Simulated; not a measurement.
TiOs: pressure against volume

TiOs, Pm-3m, a = 3.062 Å. The structure is a COD entry; whether it is the stable form wasn't checked. The program: PBEsol, PAW, 420 eV, Γ-centred 14×14×14 mesh on 2 atoms, Gaussian smearing 0.10 eV; no spin polarisation. Symmetry fixes shape and atoms, so the cell is only scaled; pressure is positive in compression.

```tsv
V (Å³/atom)	P (GPa)
12.633	?
13.063	30.63
13.494	18.81
13.925	8.67
14.355	0.00
14.786	-7.39
15.217	-13.71
15.791	-20.69
```

Question: Take V0 = 14.355 Å³/atom, fit the third-order Birch–Murnaghan form to the other rows, and predict the missing pressure.

Answer: With the Eulerian strain f = ½[(V0/V)^(2/3) − 1] and y = P/[3f(1 + 2f)^(5/2)], the form is the line y = B0 + 1.5 B0 (B0′ − 4) f. Rows (f, y): 0.03245, 268.9; 0.02105, 268.7; 0.01024, 268.3; -0.00976, 265.1; -0.01907, 264.1; -0.03079, 262.6. Means f = 0.0006867, y = 266.28; Σ(Δf)² = 0.003005, ΣΔfΔy = 0.3230; the slope is their ratio. y = 266.2 + 107.5 f GPa, so B0 = 266.2 GPa and B0′ = 4 + 2 × (107.5)/(3 × 266.2) = 4.27. At V = 12.633, f = 0.04446, y = 270.98 and P = 44.72 GPa. The run gave 44.44 GPa, so the fit is 0.28 GPa too high, a small miss on the scale of the series.

Spin–orbit coupling is left out, which can shift energies with elements as heavy as these.

Wall-clock times with 2 atoms in the input, where recorded: PBEsol single point (7 runs), 3.2 to 5.2 s each on one thread of Arm Neoverse V1; PBEsol cell relaxation, 20 s on one thread of Intel Xeon Platinum 8259CL (Skylake/Cascade Lake). This isn't a like-for-like benchmark. The hosts were shared, and the program was a development build.
